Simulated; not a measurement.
# La3AlN (Pm-3m): settings compared

One crystal, La3AlN, is run at these levels: PBEsol, PBEsol+U; tasks: projected density of states.

Everything below comes from runs of the program. Logs are shortened: lines on timing, memory, paths and dates and some standing lists are left out, and cuts for length are marked.

## 1. Starting point

Symmetry: Pm-3m, No. 221, cubic system. Conventional cell: a = 5.098 Å, b = 5.098 Å, c = 5.098 Å, α = 90.00°, β = 90.00°, γ = 90.00°. La (site symmetry 4/mmm) is surrounded by 2 N at 2.55 Å. Al (site symmetry m-3m) is surrounded by 12 La at 3.60 Å. N (site symmetry m-3m) is surrounded by 6 La at 2.55 Å.

The cell comes from a database or a generator and needn't be the stable form of this composition.

## 2. Projected density of states, PBEsol

input.yaml

```yaml
crystal:
  lattice:
    - [5.0975180767, 0.0, 0.0]
    - [0.0, 5.0975180767, 0.0]
    - [0.0, 0.0, 5.0975180767]
  atoms:
    - { symbol: La, position: [0.5, 0.0, 0.5] }
    - { symbol: La, position: [0.0, 0.5, 0.5] }
    - { symbol: La, position: [0.5, 0.5, 0.0] }
    - { symbol: Al, position: [0.0, 0.0, 0.0] }
    - { symbol: "N", position: [0.5, 0.5, 0.5] }
hamiltonian:
  xc: pbesol
  pseudopotentials: { kind: paw }
kpoints:
  mp_grid: { grid: [5, 5, 5] }
scf:
  occupations: { method: fermi_dirac, width: 0.05 }
  n_extra_bands: 12
output:
  forces: true
  stress: true
  eigenvalues: true
  dos: { projected: true, de: 0.05, nscf_kmesh: { grid: [8, 8, 8] } }
  write_density: true
  write_potential: true
  elf: true
  volumetric_format: npy
```

Potentials or basis: built-in PAW.

Launch:

```console
$ dft run input.yaml --threads 2 --pin off --max-ram 5632MiB --backend cpu --events-out ev --progress --plain --runs-dir out
```

What it wrote:

```text
Warning: RAYON_NUM_THREADS=2 ignored (pool sized by the plan → 2); use --threads N
La: projections on atomic orbitals take those of the free atom [Kr 4d10] 4f0 5s2 5p6 5d1 6s2, of charge +0.00 (hamiltonian.pseudopotentials.projection_atoms); the dataset's partial waves leave at most 1.9e-5 of an orbital's norm unspanned inside its sphere
scf.n_extra_bands = 12 over 21 filled bands (N_el = 41.0): the run solves 33 bands
Engine: dft, x86_64-unknown-linux-gnu
Pseudopotentials: kind: paw
Pseudopotential: La, paw, valence charge 11, recommended cutoff 420 eV (normal), La.paw
Pseudopotential: Al, paw, valence charge 3, recommended cutoff 420 eV (normal), Al.paw
Pseudopotential: N, paw, valence charge 5, recommended cutoff 420 eV (normal), N.paw
Functional definition: PBEsol
  exchange = pbesol_x
  correlation = pbesol_c
Crystal: 5 atoms, lattice volume = 132.457 Å³
Basis set: ecut = 420 eV, 2553 PW (Γ), exchange–correlation on 72×72×72 points (8 copies of the dense FFT grid, shifted against one another)
Bands: 33, of which v1, the nominal top of the filled ones, is band 21 counted from 1 (20 counted from 0)
Symmetry: 48 space group operations
Space group: Pm-3m (ITA 221), of the structure as read, at distance tolerance 5.1e-5 Å
k-points: 10 of 125
Non-local potential: La, projectors of the file, l = 0: 3, l = 1: 2, l = 2: 2, l = 3: 3
Non-local potential: Al, projectors of the file, l = 0: 2, l = 1: 2, l = 2: 1
Non-local potential: N, projectors of the file, l = 0: 2, l = 1: 2, l = 2: 1
PAW form: soft (Blöchl's): semilocal exchange-correlation on the pseudo side does not see the compensation charge
PAW frozen core: La, regenerated for the run's functional, and the local potential with it (the file was generated under x = pbe(κ = 0.804, μ = 0.2195149727645171), c = pbe(β = 0.06672455060314922))
PAW frozen core: Al, regenerated for the run's functional, and the local potential with it (the file was generated under x = pbe(κ = 0.804, μ = 0.2195149727645171), c = pbe(β = 0.06672455060314922))
PAW frozen core: N, regenerated for the run's functional, and the local potential with it (the file was generated under x = pbe(κ = 0.804, μ = 0.2195149727645171), c = pbe(β = 0.06672455060314922))
PAW one-centre angular grid: La, 590 points (default); XC on 64 Gauss nodes
PAW one-centre angular grid: Al, 110 points (default); XC on 64 Gauss nodes
PAW one-centre angular grid: N, 110 points (default); XC on 64 Gauss nodes
Initial density: superposition of atomic densities (neutral atoms: chi_scale 0, normalization atom), corrected by the library's trained network
Initial wavefunctions: pseudopotential atomic-orbital guess
Functional: x = pbesol(κ = 0.804, μ = 0.12345679012345678), c = pbesol(β = 0.046)
SCF iter   1: F=—  HF=-19390.765893 eV  |F-HF|=—  |Δ(HF+E_count)|=         —  Δρ=6.57e-3  dr2=9.06e-2  ethr=1.77e-3  ⟨swp⟩=6.4  Hψ=1593  notcnv=0  defer=7
preconditioner: auto → Kerker (q_TF=auto, 2.244 Å⁻¹)  [metal: Δε(μ)=0.106 eV  Ē_g=11.623 eV  σ=0.050 eV  W_gap=0.47  n_scr=26 (ndim 8)  ℏωp=19.1 eV  f_vac=0.000  D(μ)=3.31/eV (n_scr^D=18)]
SCF iter   2: F=—  HF=-19390.749668 eV  |F-HF|=—  |Δ(HF+E_count)|=   1.62e-2  Δρ=2.53e-3  dr2=1.01e-2  ethr=2.21e-4  ⟨swp⟩=2.2  Hψ=548  notcnv=0  defer=21
SCF iter   3: F=—  HF=-19390.748443 eV  |F-HF|=—  |Δ(HF+E_count)|=   1.23e-3  Δρ=1.28e-3  dr2=3.73e-3  ethr=2.47e-5  ⟨swp⟩=2.7  Hψ=578  notcnv=0  defer=21
SCF iter   4: F=—  HF=-19390.748084 eV  |F-HF|=—  |Δ(HF+E_count)|=   3.59e-4  Δρ=4.61e-4  dr2=4.96e-4  ethr=9.09e-6  ⟨swp⟩=1.9  Hψ=387  notcnv=0  defer=21
SCF iter   5: F=—  HF=-19390.748030 eV  |F-HF|=—  |Δ(HF+E_count)|=   5.40e-5  Δρ=8.44e-5  dr2=1.46e-5  ethr=1.21e-6  ⟨swp⟩=2.2  Hψ=382  notcnv=0  defer=21
SCF iter   6: F=—  HF=-19390.748119 eV  |F-HF|=—  |Δ(HF+E_count)|=   8.92e-5  Δρ=1.21e-5  dr2=1.93e-7  ethr=3.56e-8  ⟨swp⟩=2.4  Hψ=442  notcnv=0  defer=31
SCF iter   7: F=-19390.748119 eV  HF=-19390.748119 eV  |F-HF|=1.82e-9  |Δ(HF+E_count)|=   2.09e-8  Δρ=2.24e-6  dr2=7.63e-9  ethr=2.44e-10  ⟨swp⟩=18.4  Hψ=2651  notcnv=0
SCF 1 converged in 7 iterations: F = -19390.748119 eV  dr2 = 7.63e-9
NSCF: frozen V_eff on 35 k-points
SCF converged after 7 iterations
Free energy (F): -19390.748119 eV
Harris-Foulkes:  -19390.748119 eV  (|F-HF|=1.82e-9)
Internal energy: -19390.719832 eV  (E = F + TS)
E sigma→0 (E₀):  -19390.733976 eV
Entropy (-TS):   -0.028287 eV (-5.657 meV/atom)
Fermi energy:    10.330914 eV
--- Per-component energies (eV) ---
  E_band       = -118.514726
  E_kinetic    = 726.784953
  E_local      = -1489.666390  (includes V_loc(G=0)·N_el)
  E_nonlocal   = 347.623980
  E_hartree    = 529.842649
  E_xc         = -512.756993
  E_vxc        = -545.316106  (∫ρ·V_xc dr)
  E_paw        = -16563.219664  (= ΣΔE_a)
  E_vpaw       = -217.625681  (= ΣTr[D̂ρ^β])
  E_aug_tail   = 0.000086  (compensation charges beyond the density's cutoff)
  E_ewald      = -2429.884219
  E_core_change = 0.555766  (= ΣΔE_core)
  E_smearing   = -0.028287  (= −TS)
  E_closure    = -0.000000  (closes the sum)
  Σ components = -19390.748119   (vs F -19390.748119, Δ=0.00e0)
--- Forces (eV/Å), atoms counted from 1 ---
  atom   1  La     0.00000000    -0.00000000    -0.00000000
  atom   2  La     0.00000000    -0.00000000     0.00000000
  atom   3  La     0.00000000    -0.00000000     0.00000000
  atom   4  Al    -0.00000000     0.00000000     0.00000000
  atom   5  N      0.00000000    -0.00000000     0.00000000
  max |Σ_I F_I| component: 2.71e-29 eV/Å
--- Stress (GPa, compression-positive) ---
       -2.639718      -0.000000       0.000000
        0.000000      -2.639718       0.000000
        0.000000       0.000000      -2.639718
  P = ⅓ Tr σ = -2.6397 GPa (-26.397 kbar)
--- Band table (eV; the first three rows and the last of 10) ---
  k-point 0: bands = ["-22.2570", "-21.9282", "-21.9282", "-6.5936", "-6.5936", "-6.5936", "-5.6717", "-5.6717", "-5.6717", "-5.2651", "-5.2651", "-5.2651", "-3.1869", "5.1591", "8.9216", "8.9216", "8.9216", "9.4086", "9.4086", "9.5192", "9.5192", "9.5192", "11.2254", "11.2254", "11.2254", "12.0646", "12.4748", "12.4748", "12.4748", "12.6920", "12.6920", "12.6920", "12.8235"]
  k-point 1: bands = ["-22.2299", "-21.9558", "-21.9278", "-6.5879", "-6.5295", "-6.5295", "-5.7031", "-5.7031", "-5.6877", "-5.5612", "-5.3159", "-5.3159", "-2.7149", "5.4425", "8.1492", "8.7769", "8.7769", "9.1032", "9.6312", "9.7593", "9.7593", "9.7897", "11.0847", "11.1872", "11.1872", "11.8681", "12.4523", "12.4552", "12.4552", "12.6278", "12.6590", "12.6590", "12.7730"]
  k-point 2: bands = ["-22.1671", "-22.0195", "-21.9271", "-6.5535", "-6.3958", "-6.3958", "-5.9409", "-5.7955", "-5.7955", "-5.7134", "-5.3864", "-5.3864", "-2.0321", "6.0762", "7.0533", "8.2386", "8.6844", "8.6844", "9.7752", "9.7752", "9.8651", "10.6736", "11.4830", "11.5655", "11.7028", "11.7028", "12.2869", "12.2869", "12.2973", "12.2992", "12.6062", "12.6062", "12.7186"]
  k-point 9: bands = ["-22.0556", "-22.0237", "-22.0237", "-7.8796", "-6.3556", "-6.3382", "-6.3382", "-5.3709", "-5.3709", "-5.2856", "-5.2446", "-5.2446", "-0.7441", "5.8558", "6.4303", "6.4595", "6.4595", "9.6665", "10.2902", "10.2902", "11.3818", "11.3818", "11.5639", "11.6604", "11.6604", "12.0500", "12.2498", "12.3436", "12.3436", "12.3792", "12.3792", "12.4303", "12.4768"]
```

Run time: 2.5 s. Hardware: 2 threads of Intel Xeon 6975P-C (Granite Rapids), shared host; peak memory 0.46 GiB.

Results:

* Free energy: -19390.7481 eV
* Pressure: -2.6 GPa
* Band gap on the k mesh: none (metal or under the smearing width)
* Density of states at the Fermi level: 2.32 states/eV per cell

States per cell in windows of 1 eV (zero at the Fermi level; states under -8 eV left out):
```tsv
from (eV)	total	La 4f	La 5d	N 2p	Al 3p	La 6s	Al 3s
-8.0	0.00	0.00	0.00	0.00	0.00	0.00	0.00
-7.0	0.00	0.00	0.00	0.00	0.00	0.00	0.00
-6.0	0.00	0.00	0.00	0.00	0.00	0.00	0.00
-5.0	1.72	0.01	0.44	0.01	0.01	0.31	0.87
-4.0	2.72	0.07	0.79	1.41	0.01	0.14	0.18
-3.0	2.23	0.11	0.53	1.28	0.05	0.08	0.00
-2.0	3.37	0.16	1.09	0.98	0.64	0.26	0.03
-1.0	4.79	0.19	2.78	0.07	1.34	0.22	0.03
0.0	3.60	0.67	2.43	0.07	0.25	0.05	0.02
1.0	8.43	3.97	3.46	0.14	0.37	0.21	0.05
2.0	13.13	11.98	0.79	0.02	0.06	0.13	0.01
3.0	0.00	0.00	0.00	0.00	0.00	0.00	0.00
4.0	0.00	0.00	0.00	0.00	0.00	0.00	0.00
5.0	0.00	0.00	0.00	0.00	0.00	0.00	0.00
6.0	0.00	0.00	0.00	0.00	0.00	0.00	0.00
7.0	0.00	0.00	0.00	0.00	0.00	0.00	0.00
```

Caveat: the PAW data sets come from PBE, with cores solved anew for the run's functional, which leaves a small shift of forces and pressure; the density of states is complete only up to the lowest level of the last band computed. The run has no spin-orbit coupling, so splittings on La are missing.

## 3. Projected density of states, PBEsol+U

Edit input.yaml of step 2 so:

```diff
@@ -14,2 +14,3 @@
   pseudopotentials: { kind: paw }
+  hubbard: { sites: [{ species: La, l: f, u_eff: 1.0 }] }
 kpoints:
@@ -24,5 +25 @@
   dos: { projected: true, de: 0.05, nscf_kmesh: { grid: [8, 8, 8] } }
-  write_density: true
-  write_potential: true
-  elf: true
-  volumetric_format: npy
```

Potentials or basis: built-in PAW.

Launch:

```console
$ dft run input.yaml --threads 2 --pin off --max-ram 5632MiB --backend cpu --events-out ev --progress --plain --runs-dir out
```

What it wrote:

```text
Warning: RAYON_NUM_THREADS=2 ignored (pool sized by the plan → 2); use --threads N
La: projections on atomic orbitals take those of the free atom [Kr 4d10] 4f0 5s2 5p6 5d1 6s2, of charge +0.00 (hamiltonian.pseudopotentials.projection_atoms); the dataset's partial waves leave at most 1.9e-5 of an orbital's norm unspanned inside its sphere
Al: projections on atomic orbitals take those of the free atom [Ne] 3s2 3p1, of charge +0.00 (hamiltonian.pseudopotentials.projection_atoms); the dataset's partial waves leave at most 3.3e-8 of an orbital's norm unspanned inside its sphere
N: projections on atomic orbitals take those of the free atom [He] 2s2 2p3, of charge +0.00 (hamiltonian.pseudopotentials.projection_atoms); the dataset's partial waves leave at most 9.3e-9 of an orbital's norm unspanned inside its sphere
scf.n_extra_bands = 12 over 21 filled bands (N_el = 41.0): the run solves 33 bands
[... 8 set-up lines as earlier in the session ...]
Crystal: 5 atoms, lattice volume = 132.457 Å³
Basis set: ecut = 420 eV, 2553 PW (Γ), exchange–correlation on 72×72×72 points (8 copies of the dense FFT grid, shifted against one another)
Bands: 33, of which v1, the nominal top of the filled ones, is band 21 counted from 1 (20 counted from 0)
[... 2 set-up lines as earlier in the session ...]
k-points: 10 of 125
[... 10 set-up lines as earlier in the session ...]
[... 21 lines left out ...]
Fermi energy:    10.354555 eV
--- Per-component energies (eV) ---
  E_band       = -119.425670
  E_kinetic    = 727.563633
  E_local      = -1487.893287  (includes V_loc(G=0)·N_el)
  E_nonlocal   = 345.398000
  E_hartree    = 528.718434
  E_xc         = -513.395801
  E_vxc        = -546.106170  (∫ρ·V_xc dr)
  E_hubbard    = 0.229928  (on-site DFT+U / exact-exchange correction)
  E_vhub       = 0.226019  (the Hubbard potential's part of the band-sum identity)
  E_paw        = -16561.762700  (= ΣΔE_a)
  E_vpaw       = -216.051846  (= ΣTr[D̂ρ^β])
  E_aug_tail   = 0.000086  (compensation charges beyond the density's cutoff)
  E_ewald      = -2429.884219
  E_core_change = 0.555766  (= ΣΔE_core)
  E_smearing   = -0.027199  (= −TS)
  E_closure    = 0.000000  (closes the sum)
  Σ components = -19390.497361   (vs F -19390.497361, Δ=0.00e0)
--- Forces (eV/Å), atoms counted from 1 ---
  atom   1  La     0.00000000    -0.00000000    -0.00000000
  atom   2  La     0.00000000     0.00000000     0.00000000
  atom   3  La     0.00000000    -0.00000000     0.00000000
  atom   4  Al    -0.00000000    -0.00000000    -0.00000000
  atom   5  N     -0.00000000     0.00000000     0.00000000
  max |Σ_I F_I| component: 3.06e-29 eV/Å
--- Stress (GPa, compression-positive) ---
       -2.243638       0.000000       0.000000
        0.000000      -2.243638       0.000000
        0.000000       0.000000      -2.243638
  P = ⅓ Tr σ = -2.2436 GPa (-22.436 kbar)
--- Band table (eV; the first three rows and the last of 10) ---
  k-point 0: bands = ["-22.3212", "-21.9947", "-21.9947", "-6.6354", "-6.6354", "-6.6354", "-5.7211", "-5.7211", "-5.7211", "-5.3149", "-5.3149", "-5.3149", "-3.1570", "5.1635", "9.0009", "9.0009", "9.0009", "9.4000", "9.4000", "9.5080", "9.5080", "9.5080", "11.3557", "11.3557", "11.3557", "12.4481", "12.8571", "12.8571", "12.8571", "13.0510", "13.0510", "13.0510", "13.1942"]
  k-point 1: bands = ["-22.2942", "-22.0219", "-21.9941", "-6.6270", "-6.5719", "-6.5719", "-5.7525", "-5.7525", "-5.7373", "-5.6054", "-5.3656", "-5.3656", "-2.6934", "5.4473", "8.2068", "8.8342", "8.8342", "9.0999", "9.6248", "9.7689", "9.7689", "9.7861", "11.1753", "11.2953", "11.2953", "12.1454", "12.8263", "12.8299", "12.8299", "12.9743", "13.0133", "13.0133", "13.1107"]
  k-point 2: bands = ["-22.2318", "-22.0849", "-21.9931", "-6.5849", "-6.4388", "-6.4388", "-5.9869", "-5.8448", "-5.8448", "-5.7632", "-5.4360", "-5.4360", "-2.0164", "6.0841", "7.0916", "8.2382", "8.7348", "8.7348", "9.7847", "9.7847", "9.8698", "10.6901", "11.6466", "11.6660", "11.8674", "11.8674", "12.5929", "12.5929", "12.5939", "12.6202", "12.9639", "12.9639", "13.0912"]
  k-point 9: bands = ["-22.1211", "-22.0894", "-22.0894", "-7.9015", "-6.4012", "-6.3840", "-6.3840", "-5.4209", "-5.4209", "-5.3379", "-5.2952", "-5.2952", "-0.7225", "5.8627", "6.4472", "6.4753", "6.4753", "9.6802", "10.3099", "10.3099", "11.4175", "11.4175", "11.6284", "11.7028", "11.7028", "12.0831", "12.5980", "12.6467", "12.6467", "12.7519", "12.7519", "12.7835", "12.8408"]
Occupation matrices written to <dir>
```

dos.tsv:

```text
# E-E_F[eV]	g_bin_mean(E)[states/eV]	N(E)
# format = dft-dos/2
# fermi_ev = 10.347675
# fermi_mp_grid = 8 8 8
# fermi_mp_shift = 0 0 0
# nscf_kmesh_grid = 8 8 8
# nscf_kmesh_shift = 0 0 0
# tetrahedron_fermi_ev = 10.359327
# g_bin_mean(E): the states in a bin one row spacing wide, centred on E, divided by that spacing. States that the method places at a single energy (under output.dos.method: tetrahedron, those of a tetrahedron whose four corners have one energy) are counted whole in the row whose bin holds that energy (on the edge of two bins, in the lower row). The sum of g_bin_mean over a run of rows, times the row spacing, is the number of states from half a spacing under the first of them to half a spacing over the last (a plain sum, not the trapezoid rule).
-33.168851	0.000000e0	0.000000e0
-33.118851	0.000000e0	0.000000e0
-33.068851	0.000000e0	0.000000e0
-33.018851	0.000000e0	0.000000e0
-32.968851	0.000000e0	0.000000e0
-32.918851	0.000000e0	0.000000e0
[... 724 lines left out ...]
3.331149	0.000000e0	6.600000e1
3.381149	0.000000e0	6.600000e1
```

occupation_matrices:

```text
# The occupation matrices of the corrected shells as a run of the program 0.0.0 ended. An entry of
# hamiltonian.hubbard.sites starts from them by `starting_ns: <path of this file>`, where that key's refused
[... 48 lines left out ...]
      - [-4.998087806085838e-19, -1.140115373447413e-21, -5.504960589458773e-22, 0.0025335777281831314, -7.182799640503446e-21, -3.1754032559970907e-21, 2.4147424040862774e-21]
      - [-1.0861520299006631e-20, 1.8917846347913326e-21, -5.0486001182779314e-21, 5.52269456831106e-21, 0.008844086670092975, 2.2300504808543676e-21, 4.295192819783248e-22]
      - [-1.6714632470410954e-21, -0.0021940933928236836, 3.3676665067868887e-20, -3.1754032559970907e-21, 2.2300504808543676e-21, 0.004912550464874191, 4.2993028731932816e-20]
      - [3.825271915649601e-22, -2.6970868993128593e-20, 0.0021940933928236827, -1.1137784751982528e-20, 3.817651070995526e-21, 4.722819346820432e-20, 0.004912550464874196]
```

Wall time 3.3 s (2 threads of Intel Xeon 6975P-C (Granite Rapids), shared host); peak memory 0.55 GiB.

What came out:

```
Free energy                          : -19390.4974 eV
Pressure                             : -2.2 GPa
Band gap on the k mesh               : none (metal or under the smearing width)
Density of states at the Fermi level : 2.24 states/eV per cell
```

States per cell in windows of 1 eV (zero at the Fermi level; states under -8 eV left out):
| from (eV) | total | La 4f | La 5d | N 2p | Al 3p | La 6s | Al 3s |
| --- | --- | --- | --- | --- | --- | --- | --- |
| -8.0 | 0.00 | 0.00 | 0.00 | 0.00 | 0.00 | 0.00 | 0.00 |
| -7.0 | 0.00 | 0.00 | 0.00 | 0.00 | 0.00 | 0.00 | 0.00 |
| -6.0 | 0.01 | 0.00 | 0.00 | 0.00 | 0.00 | 0.00 | 0.00 |
| -5.0 | 1.82 | 0.01 | 0.47 | 0.02 | 0.01 | 0.31 | 0.92 |
| -4.0 | 2.63 | 0.06 | 0.77 | 1.41 | 0.01 | 0.14 | 0.12 |
| -3.0 | 2.23 | 0.10 | 0.54 | 1.27 | 0.05 | 0.09 | 0.00 |
| -2.0 | 3.52 | 0.14 | 1.18 | 1.00 | 0.69 | 0.27 | 0.03 |
| -1.0 | 4.67 | 0.15 | 2.75 | 0.08 | 1.29 | 0.20 | 0.03 |
| 0.0 | 3.26 | 0.42 | 2.36 | 0.08 | 0.23 | 0.05 | 0.02 |
| 1.0 | 6.60 | 1.84 | 3.71 | 0.16 | 0.43 | 0.19 | 0.05 |
| 2.0 | 15.27 | 13.25 | 1.40 | 0.03 | 0.09 | 0.21 | 0.04 |
| 3.0 | 0.00 | 0.00 | 0.00 | 0.00 | 0.00 | 0.00 | 0.00 |
| 4.0 | 0.00 | 0.00 | 0.00 | 0.00 | 0.00 | 0.00 | 0.00 |
| 5.0 | 0.00 | 0.00 | 0.00 | 0.00 | 0.00 | 0.00 | 0.00 |
| 6.0 | 0.00 | 0.00 | 0.00 | 0.00 | 0.00 | 0.00 | 0.00 |
| 7.0 | 0.00 | 0.00 | 0.00 | 0.00 | 0.00 | 0.00 | 0.00 |

Eigenvalues of the final occupation matrices:
| site | spin | trace | eigenvalues |
| --- | --- | --- | --- |
| site 1 | 1 | 0.08 | 0.00 0.00 0.00 0.01 0.02 0.02 0.03 |
| site 2 | 1 | 0.08 | 0.00 0.00 0.00 0.01 0.02 0.02 0.03 |
| site 3 | 1 | 0.08 | 0.00 0.00 0.00 0.01 0.02 0.02 0.03 |

Caveat: the magnetic or orbital state may not be the lowest; U without spin polarisation on a metal has little footing; the PAW data sets come from PBE, with cores solved anew for the run's functional, which leaves a small shift of forces and pressure; the density of states is complete only up to the lowest level of the last band computed. The run has no spin-orbit coupling, so splittings on La are missing.

(Continued in part 2 of 3.)
